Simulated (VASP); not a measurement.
# MgTe: single point with PBE

MgTe:

```
Mg Te
1.0
     2.24724    3.89234    0.00000
    -2.24724    3.89234    0.00000
     0.00000    0.00000    7.28862
Mg Te
2 2
Cartesian
  0.0169 2.6379 0.0295
  -0.0446 5.1637 3.6909
  -0.0015 2.5882 2.7793
  0.0067 5.1932 6.4627
```

```json
{
 "Program": "VASP 6.6.1",
 "Task": "single point",
 "Functional": "PBE",
 "Potentials or basis": "VASP PAW PBE potentials, release 64 (Mg, Te)",
 "Cutoff": "520 eV",
 "k mesh": "4 × 4 × 2",
 "Occupations": "fermi-dirac, width 0.1 eV",
 "Spin": "no spin polarisation",
 "Dipole correction": "no",
 "Further INCAR settings": "ALGO = Fast; EDIFF = 1e-07; NBANDS = 16"
}
```

```json
{"Pressure": "3.2 GPa", "Largest force": "0.288 eV/Å", "Band gap on the k mesh": "2.69 eV, direct"}
```

Forces on the atoms (eV/Å):
```
Mg  -0.046 -0.218  0.072
Mg   0.202  0.086  0.049
Te  -0.197 -0.080  0.069
Te   0.041  0.212 -0.189
```

Stress tensor (GPa, compression positive):
```
 2.98 -0.35  0.15
-0.35  3.82 -0.13
 0.15 -0.13  2.90
```

Levels at points of the mesh, in eV from the valence-band top:
```csv
k point,band 4,band 5,band 6,band 7,band 8,band 9,band 10,band 11,band 12,band 13
"(0.00, 0.00, 0.00)",-0.63,-0.55,-0.10,-0.02,0.00,2.69,3.02,5.23,5.32,5.70
"(0.50, 0.00, 0.00)",-2.77,-2.14,-1.40,-1.10,-0.56,3.05,3.89,4.32,5.48,6.73
"(0.50, 0.50, 0.00)",-2.83,-2.13,-1.36,-1.12,-0.50,3.11,3.92,4.30,5.49,6.81
"(0.00, 0.50, 0.00)",-2.81,-2.13,-1.37,-1.11,-0.52,3.09,3.91,4.31,5.49,6.80
"(0.00, 0.00, 0.50)",-2.12,-0.42,-0.35,-0.33,-0.25,3.55,3.60,5.45,5.50,5.54
"(0.50, 0.00, 0.50)",-3.34,-1.07,-1.00,-0.98,-0.96,3.20,3.23,4.20,4.23,7.11
"(0.50, 0.50, 0.50)",-3.38,-1.02,-0.99,-0.97,-0.93,3.21,3.24,4.21,4.25,7.13
"(0.00, 0.50, 0.50)",-3.39,-1.05,-0.98,-0.98,-0.93,3.20,3.24,4.19,4.27,7.12
```

Run time: 60 s on 1 thread of Intel(R) Xeon(R) Platinum 8488C (Sapphire Rapids) (shared host), peak memory 0.25 GiB.

Caveat: the k mesh is coarse (spacing up to 0.43 Å⁻¹), so the values aren't converged; spin-orbit coupling is left out, which moves the levels of the heavy elements. A hybrid or GW would open this gap; PBE tends to underestimate it.
